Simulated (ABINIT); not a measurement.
# HfSeS (P3m1) in ABINIT: settings compared

One crystal, HfSeS, is run at these levels: r2SCAN, SCAN; tasks: band structure.

All numbers are computed with ABINIT 10.8.3 (patched build); they aren't measurements. Logs are shortened: lines on timing, memory, paths and dates and some standing lists are left out, and cuts for length are marked. The log counts tension as positive stress, the text compression.

### Step 1. The crystal as given

It takes space group P3m1 (No. 156, trigonal). Conventional cell: a = 3.702 Å, b = 3.702 Å, c = 6.283 Å, α = 90.00°, β = 90.00°, γ = 120.00°. Hf (site symmetry 3m) has 3 S at 2.54 Å and 3 Se at 2.67 Å as nearest neighbours. Around Se (site symmetry 3m) lie 3 Hf at 2.67 Å. Around S (site symmetry 3m) lie 3 Hf at 2.54 Å.

The cell comes from a database or a generator and needn't be the stable form of this composition.

### Step 2. Band structure, r2SCAN

Input file run.abi:

```
# Datasets: ground state, then fixed potential
ndtset 2

# Pseudopotentials
pp_dirpath "./"
pseudos "Hf.GGA_PBE-JTH.xml, Se.GGA_PBE-JTH.xml, S.GGA_PBE-JTH.xml"

# Structure
acell 3.7020407655 3.7020407656 6.2831612907 Angstrom
rprim
     1.0000000000     0.0000000000     0.0000000000
    -0.5000000000     0.8660254038     0.0000000000
     0.0000000000     0.0000000000     1.0000000000
ntypat 3
znucl 72 34 16
natom 3
typat 1 2 3
xred
     0.0000000000     0.0000000000     0.9881210900
     0.3333333333     0.6666666667     0.2424842600
     0.6666666667     0.3333333333     0.7693946500

# Plane-wave basis
ecut 653.073270 eV
pawecutdg 46.0

# Exchange and correlation
ixc -497498
usekden 1
pawxcdev 0

# Bands and occupations
occopt 3
tsmear 0.05 eV

# SCF cycle
nstep 100

# Output
iomode 3
prtwf 0
prteig 0
prtebands 0
enunit 1
prtden1 1
prtkden1 1

# Dataset 1
kptopt1 1
ngkpt1 8 8 5
nshiftk1 1
shiftk1 0.0 0.0 0.0
nband1 16
tolvrs1 1.0e-7

# Dataset 2: bands along G-M-K-G-A-L-H-A
iscf2 -2
getden2 1
getkden2 1
nband2 22
nbdbuf2 4
tolwfr2 1.0e-11
kptopt2 -7
ndivsm2 5
prteig2 1
prtvol2 -3
kptbounds2
     0.0000000000     0.0000000000     0.0000000000
     0.5000000000     0.0000000000     0.0000000000
     0.3333333333     0.3333333333     0.0000000000
     0.0000000000     0.0000000000     0.0000000000
     0.0000000000     0.0000000000     0.5000000000
     0.5000000000     0.0000000000     0.5000000000
     0.3333333333     0.3333333333     0.5000000000
     0.0000000000     0.0000000000     0.5000000000
```

Potentials or basis: JTH PAW PBE v2.0.

Command:

```sh
abinit run.abi > log 2>&1
```

run.abo:

```text
.Version 10.8.3 of ABINIT
 DATASET    1 : space group P3 m 1 (#156); Bravais hP (primitive hexag.)
================================================================================
 Values of the parameters that define the memory need for DATASET  1.
     intxc =       0    ionmov =       0      iscf =      17    lmnmax =      18
     lnmax =       6     mgfft =      54  mpssoang =       3    mqgrid =    3626
     natom =       3  nloc_mem =       2    nspden =       1   nspinor =       1
    nsppol =       1      nsym =       6    n1xccc =       1    ntypat =       3
    occopt =       3   xclevel =       2
       mpw =        2858          nfft =       55296          nkpt =          40
 PAW method is used; the additional fine FFT grid is defined by:
   mgfftf=        75    nfftf =    151875
================================================================================
================================================================================

 DATASET    2 : space group P3 m 1 (#156); Bravais hP (primitive hexag.)
================================================================================
 Values of the parameters that define the memory need for DATASET  2.
     intxc =       0    ionmov =       0      iscf =      -2    lmnmax =      18
     lnmax =       6     mgfft =      54  mpssoang =       3    mqgrid =    3626
     natom =       3  nloc_mem =       2    nspden =       1   nspinor =       1
    nsppol =       1      nsym =       6    n1xccc =       1    ntypat =       3
    occopt =       3   xclevel =       2
       mpw =        2858          nfft =       55296          nkpt =          60
 PAW method is used; the additional fine FFT grid is defined by:
   mgfftf=        75    nfftf =    151875
================================================================================
================================================================================

--------------------------------------------------------------------------------
------------- Echo of variables that govern the present computation ------------
--------------------------------------------------------------------------------
 -outvars: echo values of preprocessed input variables --------
            acell      6.9958431537E+00  6.9958431539E+00  1.1873454044E+01 Bohr
              amu      1.78490000E+02  7.89600000E+01  3.20660000E+01
             ecut      2.40000000E+01 Hartree
           enunit           1
           getden1          0
           getden2          1
          getkden1          0
          getkden2          1
             iscf1         17
             iscf2         -2
              ixc     -497498
           jdtset        1    2
           kptopt1          1
           kptopt2         -7
         kptrlatt        8    0    0      0    8    0      0    0    5
          kptrlen1     5.59667452E+01
          kptrlen2     3.00000000E+01
            natom           3
            nband1         16
            nband2         22
           nbdbuf1          0
           nbdbuf2          4
           ndtset           2
           ndivsm1          0
           ndivsm2          5
            ngfft          32      32      54
          ngfftdg          45      45      75
             nkpt1         40
             nkpt2         60
            nstep         100
             nsym           6
           ntypat           3
           occopt           3
        pawecutdg      4.60000000E+01 Hartree
         pawxcdev           0
        prtebands           0
           prteig1          0
           prteig2          1
          prtkden           1
           prtvol1          0
           prtvol2         -3
            prtwf           0
            rprim      1.0000000000E+00  0.0000000000E+00  0.0000000000E+00
                      -5.0000000000E-01  8.6602540380E-01  0.0000000000E+00
                       0.0000000000E+00  0.0000000000E+00  1.0000000000E+00
           shiftk1     0.00000000E+00  0.00000000E+00  0.00000000E+00
           shiftk2     5.00000000E-01  5.00000000E-01  5.00000000E-01
[... 290 lines left out ...]
  6.60E-12  7.79E-12  5.07E-12  7.97E-12  6.56E-12  2.16E-12  5.32E-12  9.38E-12
[... 455 lines left out ...]
  5.21E-12  3.21E-12  7.91E-12  8.15E-12  8.82E-12  3.42E-12  6.32E-12  3.56E-12
  5.16E-12  4.44E-12  5.23E-12  6.91E-10  1.94E-09  3.41E-09
 -2.3661E+00 -1.1871E+00 -1.1841E+00 -1.1840E+00 -5.0650E-01 -4.6609E-01
 -1.5030E-01 -1.1990E-01 -1.1475E-01 -6.8625E-02 -1.6100E-02 -1.1151E-02
  6.8805E-02  7.0586E-02  1.0527E-01  1.9815E-01  2.0647E-01  2.3458E-01
  2.7820E-01  3.3658E-01  3.5508E-01  3.6473E-01
 Non-SCF case, kpt   60 (  0.00000  0.00000  0.50000), residuals and eigenvalues=
  7.21E-12  5.49E-12  2.73E-12  9.60E-12  7.37E-12  9.44E-12  4.28E-12  4.20E-12
  5.52E-12  9.60E-12  4.30E-12  6.73E-12  9.43E-12  2.09E-12  5.97E-12  6.13E-12
  5.37E-12  6.11E-12  4.36E-11  2.65E-09  7.25E-10  3.26E-07
 -2.3661E+00 -1.1872E+00 -1.1839E+00 -1.1839E+00 -5.0761E-01 -4.6617E-01
 -1.5139E-01 -1.1524E-01 -1.1524E-01 -7.3465E-02 -7.7356E-03 -7.7356E-03
  6.7016E-02  6.7016E-02  1.0174E-01  2.0792E-01  2.0792E-01  2.2478E-01
  2.7447E-01  3.3362E-01  3.5986E-01  3.5986E-01

Result for kinetic energy density :

--------------------------------------------------------------------------------
 Total kinetic energy density [Ha/Bohr^3]
)     Maximum=    5.1207E-01  at reduced coord.    0.6667    0.3333    0.7733
)     Minimum=    5.6945E-04  at reduced coord.    0.0000    0.0000    0.5067
   Integrated=    1.3093E+01
--------------------------------------------------------------------------------

--- !ResultsGS
iteration_state: {dtset: 2, }
comment   : Summary of ground state results
lattice_vectors:
- [  6.9958432,   0.0000000,   0.0000000, ]
- [ -3.4979216,   6.0585779,   0.0000000, ]
- [  0.0000000,   0.0000000,  11.8734540, ]
lattice_lengths: [   6.99584,    6.99584,   11.87345, ]
lattice_angles: [ 90.000,  90.000, 120.000, ] # degrees, (23, 13, 12)
lattice_volume:   5.0325470E+02
convergence: {deltae:  0.000E+00, res2:  0.000E+00, residm:  9.978E-12, diffor:  0.000E+00, }
etotal    :  -1.69257533E+01
entropy   :   0.00000000E+00
fermie    :   1.59461342E-02
cartesian_stress_tensor: null
pressure_GPa: null
xred      :
- [  0.0000E+00,   0.0000E+00,   9.8812E-01, Hf]
- [  3.3333E-01,   6.6667E-01,   2.4248E-01, Se]
- [  6.6667E-01,   3.3333E-01,   7.6939E-01,  S]
cartesian_forces: null
force_length_stats: {min: null, max: null, mean: null, }
...

 Integrated electronic density in atomic spheres:
 ------------------------------------------------
 Atom  Sphere_radius  Integrated_density
    1        2.41119          9.35936802
    2        2.21132          4.05185232
    3        1.90380          3.61891185

================================================================================

 ----iterations are completed or convergence reached----

 Mean square residual over all n,k,spin=   61.020E-13; max=  99.776E-13
 reduced coordinates (array xred) for    3 atoms
       0.000000000000      0.000000000000      0.988121090000
       0.333333333333      0.666666666667      0.242484260000
       0.666666666667      0.333333333333      0.769394650000

 cartesian coordinates (angstrom) at end:
    1      0.00000000000000     0.00000000000000     6.20852418321229
    2     -0.00000000003333     2.13737423260853     1.52356771603603
    3      1.85102038273333     1.06868711630427     4.83423068215167
 length scales=  6.995843153741  6.995843153930 11.873454044328 bohr
              =  3.702040765500  3.702040765600  6.283161290700 angstroms
 Eigenvalues (   eV  ) for nkpt=  60  k points:
 kpt#   1, nband= 22, wtk=  1.00000, kpt=  0.0000  0.0000  0.0000 (reduced coord)
 -64.38610  -32.30414  -32.21657  -32.21657  -13.95991  -12.44264   -4.98798   -3.15742
  -3.15742   -0.44589   -0.12604   -0.12604    1.84667    1.84667    2.47276    5.28913
   5.37145    5.37145    6.05787    9.70927    9.70927   11.68425
 kpt#   2, nband= 22, wtk=  1.00000, kpt=  0.0500  0.0000  0.0000 (reduced coord)
 -64.38596  -32.30331  -32.22055  -32.21747  -13.93204  -12.44440   -4.95322   -3.20407
  -3.14452   -0.44732   -0.32770   -0.21268    1.88012    1.94901    2.52215    5.14125
   5.35499    5.48609    6.34243    9.64458    9.81790   11.60361
 kpt#   3, nband= 22, wtk=  1.00000, kpt=  0.1000  0.0000  0.0000 (reduced coord)
 -64.38561  -32.30098  -32.23211  -32.22005  -13.85025  -12.44943   -4.85094   -3.32483
  -3.10828   -0.90937   -0.42233   -0.36681    1.88005    2.20194    2.66869    4.92576
   5.32205    5.86855    6.89345    9.50050   10.12579   11.22638
 kpt#   4, nband= 22, wtk=  1.00000, kpt=  0.1500  0.0000  0.0000 (reduced coord)
 -64.38500  -32.29736  -32.24995  -32.22405  -13.71997  -12.45682   -4.68818   -3.47847
  -3.05590   -1.56908   -0.67324   -0.38267    1.79711    2.51343    2.86475    4.85156
   5.31045    6.41328    7.47608    9.39373   10.53107   10.58351
 kpt#   5, nband= 22, wtk=  1.00000, kpt=  0.2000  0.0000  0.0000 (reduced coord)
[... 209 lines left out ...]
  -3.05474   -1.62694   -1.23892   -0.88547    2.10831    2.19202    3.44519    4.74128
   5.29617    7.42274    8.16781    9.14709    9.30460   10.98203
 kpt#  58, nband= 22, wtk=  1.00000, kpt=  0.0606  0.0606  0.5000 (reduced coord)
 -64.38554  -32.30077  -32.23344  -32.22053  -13.69438  -12.67700   -4.00739   -3.51987
  -3.08884   -1.61315   -0.93655   -0.55027    1.99296    2.06943    3.12700    5.00683
   5.49513    6.85598    7.83601    9.26386    9.38318   10.37560
 kpt#  59, nband= 22, wtk=  1.00000, kpt=  0.0303  0.0303  0.5000 (reduced coord)
 -64.38598  -32.30335  -32.22095  -32.21757  -13.78255  -12.68306   -4.08998   -3.26259
  -3.12254   -1.86738   -0.43811   -0.30342    1.87227    1.92075    2.86462    5.39200
   5.61825    6.38314    7.57021    9.15880    9.66210    9.92474
 kpt#  60, nband= 22, wtk=  1.00000, kpt=  0.0000  0.0000  0.5000 (reduced coord)
 -64.38613  -32.30423  -32.21659  -32.21659  -13.81273  -12.68505   -4.11944   -3.13581
  -3.13581   -1.99907   -0.21050   -0.21050    1.82359    1.82359    2.76845    5.65773
   5.65773    6.11661    7.46876    9.07826    9.79224    9.79224

== END DATASET(S) ==============================================================
================================================================================

 -outvars: echo values of variables after computation  --------
            acell      6.9958431537E+00  6.9958431539E+00  1.1873454044E+01 Bohr
           etotal1    -1.6925753338E+01
            fcart1     2.0527582177E-28 -1.1851605095E-28  7.6343938701E-04
                      -4.1055164354E-28  2.3703210190E-28  1.9307432053E-04
                       2.0527582177E-28 -1.1851605095E-28 -9.5651370754E-04
            rprim      1.0000000000E+00  0.0000000000E+00  0.0000000000E+00
                      -5.0000000000E-01  8.6602540380E-01  0.0000000000E+00
                       0.0000000000E+00  0.0000000000E+00  1.0000000000E+00
           strten1    -1.3664867672E-05 -1.3664868755E-05 -1.4961207090E-05
                       0.0000000000E+00  0.0000000000E+00  1.8785639812E-13
           xangst      0.0000000000E+00  0.0000000000E+00  6.2085241832E+00
                      -3.3333284818E-11  2.1373742326E+00  1.5235677160E+00
                       1.8510203827E+00  1.0686871163E+00  4.8342306822E+00
             xred      0.0000000000E+00  0.0000000000E+00  9.8812109000E-01
                       3.3333333333E-01  6.6666666667E-01  2.4248426000E-01
                       6.6666666667E-01  3.3333333333E-01  7.6939465000E-01
 Calculation completed.
```

Wall time 6.4 min (1 thread of Arm Neoverse V2, shared host); peak memory 0.23 GiB.

What came out:

```
Free energy                                           : -460.5732 eV
Pressure                                              : 0.4 GPa
Largest force                                         : 0.049 eV/Å
Band gap on the k mesh                                : 1.15 eV, indirect (least direct gap 1.97 eV)
Band gap along the path                               : 1.13 eV, indirect (least direct gap 1.97 eV)
Valence electrons inside the program's atomic spheres : Hf 9.36; Se 4.05; S 3.62
```

Forces in eV/Å, atoms in the order of the input:
```
Hf   0.000  0.000  0.039
Se   0.000  0.000  0.010
S    0.000  0.000 -0.049
```

Levels at the corners of the path, in eV from the valence-band top:
```tsv
point	band 9	band 10	band 11	band 12	band 13	band 14	band 15	band 16
Γ	-3.03	-0.32	0.00	0.00	1.97	1.97	2.60	5.42
M	-2.80	-2.69	-2.00	-1.30	1.27	3.92	3.99	6.01
K	-3.51	-2.46	-2.15	-1.99	2.64	3.43	3.87	5.37
Γ	-3.03	-0.32	0.00	0.00	1.97	1.97	2.60	5.42
A	-3.01	-1.87	-0.08	-0.08	1.95	1.95	2.89	5.78
L	-2.88	-2.57	-1.22	-1.15	1.13	3.91	4.01	5.80
H	-3.74	-2.36	-2.08	-2.00	2.75	3.24	3.44	5.84
A	-3.01	-1.87	-0.08	-0.08	1.95	1.95	2.89	5.78
```

Caveat: totals of a meta-GGA on PAW files have another zero than those of a GGA; the PAW data sets were made with another functional, which shifts forces and pressure a little; spin-orbit coupling is left out, which moves the levels of the heavy elements.

### Step 3. Band structure, SCAN

run.abi, as its differences from that of step 2:

```diff
@@ -27,3 +27,3 @@
 # Exchange and correlation
-ixc -497498
+ixc -263267
 usekden 1
```

Potentials or basis: JTH PAW PBE v2.0.

Command:

```sh
abinit run.abi > log 2>&1
```

Run time: 6.3 min. Hardware: 1 thread of Arm Neoverse V2, shared host; peak memory 0.23 GiB.

The run converged. Its results:

* Free energy: -501.6686 eV
* Pressure: -0.5 GPa
* Largest force: 0.892 eV/Å
* Band gap on the k mesh: 1.11 eV, indirect (least direct gap 1.93 eV)
* Band gap along the path: 1.09 eV, indirect (least direct gap 1.93 eV)
* Valence electrons inside the program's atomic spheres: Hf 9.38; Se 4.05; S 3.62

Forces on the atoms (eV/Å):
```
Hf   0.000  0.000  0.892
Se   0.000  0.000 -0.611
S    0.000  0.000 -0.281
```

Stress tensor (GPa, compression positive):
```
-0.61  0.00  0.00
 0.00 -0.61  0.00
 0.00  0.00 -0.29
```

Levels at the corners of the path, in eV from the valence-band top:
| point | band 9 | band 10 | band 11 | band 12 | band 13 | band 14 | band 15 | band 16 |
| --- | --- | --- | --- | --- | --- | --- | --- | --- |
| Γ | -3.05 | -0.31 | 0.00 | 0.00 | 1.93 | 1.93 | 2.54 | 5.33 |
| M | -2.82 | -2.70 | -1.98 | -1.29 | 1.23 | 3.86 | 3.90 | 5.94 |
| K | -3.50 | -2.47 | -2.15 | -1.98 | 2.58 | 3.38 | 3.82 | 5.35 |
| Γ | -3.05 | -0.31 | 0.00 | 0.00 | 1.93 | 1.93 | 2.54 | 5.33 |
| A | -3.03 | -1.87 | -0.08 | -0.08 | 1.91 | 1.91 | 2.82 | 5.76 |
| L | -2.89 | -2.58 | -1.21 | -1.14 | 1.09 | 3.85 | 3.92 | 5.79 |
| H | -3.72 | -2.34 | -2.09 | -2.00 | 2.69 | 3.20 | 3.40 | 5.82 |
| A | -3.03 | -1.87 | -0.08 | -0.08 | 1.91 | 1.91 | 2.82 | 5.76 |

Caveat: totals of a meta-GGA on PAW files have another zero than those of a GGA; the PAW data sets were made with another functional, which shifts forces and pressure a little; spin-orbit coupling is left out, which moves the levels of the heavy elements. SCAN opens gaps a little over a GGA but as a rule still falls short of measured ones.
